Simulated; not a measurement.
## CsCNO: what symmetry allows forces and stress to be

```
CELL_PARAMETERS angstrom
-4.13391 3.38048 3.30220
4.13391 -3.38048 3.30220
4.13391 3.38048 -3.30220
ATOMIC_POSITIONS crystal
Cs 0.26150 0.26150 0.00000
Cs 0.26150 0.76150 0.50000
C 0.82715 0.03078 0.29637
C 0.73441 0.53078 0.70363
N 0.75061 0.12746 0.12315
N 0.00430 0.62746 0.87685
O 0.68508 0.83026 0.35482
O 0.47544 0.33026 0.64518
```

The calculation used DFT r2SCAN, scalar-relativistic, plane waves, PAW.

Settings: cutoff 500 eV, Γ-centred mesh 6×6×6 on the computed 8-atom cell, Gaussian smearing of 0.02 eV; no spin polarisation.

This distorted cell has space group Ima2, with 4 operations.

**Question.** Without a calculation: in which directions can each atom feel a force?

**Answer.** A force must be left unchanged by every operation that keeps its atom in place, so it lies in the space that those operations leave fixed. Atoms that the group maps onto each other feel forces of one size.
```csv
atom,site symmetry,operations at the site,equivalent to atom,allowed force (Cartesian)
Cs1,..2,2,1,"along (0.00, 0.00, 1.00)"
Cs2,..2,2,1,"along (0.00, 0.00, 1.00)"
C3,m..,2,3,"in the plane normal to (1.00, 0.00, 0.00)"
C4,m..,2,3,"in the plane normal to (1.00, 0.00, 0.00)"
N5,m..,2,5,"in the plane normal to (1.00, 0.00, 0.00)"
N6,m..,2,5,"in the plane normal to (1.00, 0.00, 0.00)"
O7,m..,2,7,"in the plane normal to (1.00, 0.00, 0.00)"
O8,m..,2,7,"in the plane normal to (1.00, 0.00, 0.00)"
```

That leaves 7 independent force components of 24, tied by 1 condition that the forces sum to zero, so 6 remain. A relaxation in this cell that keeps the symmetry moves the atoms in these directions alone.

**Question.** And the stress tensor?

**Answer.** It must be invariant under the point group, which leaves 3 independent components: yz, xz, xy vanish.

**Question.** Do the computed values obey this?

**Answer.** Yes. Forces (eV/Å):
```
Cs1  0.000  0.000 -0.071
Cs2  0.000  0.000 -0.071
C3   0.000 -8.311 -4.028
C4   0.000  8.311 -4.028
N5   0.000  7.933 -2.115
N6   0.000 -7.933 -2.115
O7   0.000  0.342  6.214
O8   0.000 -0.342  6.214
```

Stress (GPa, compression positive, xx yy zz yz xz xy): -0.31 -16.60 -16.92 0.00 0.00 0.00. The program imposes the same operations on density, forces and stress, so this confirms the analysis and is no independent test of the calculation.

Cost: 1 run of about 0.92 core-minutes, on Intel Xeon Platinum 8259CL (Skylake/Cascade Lake) (shared hosts).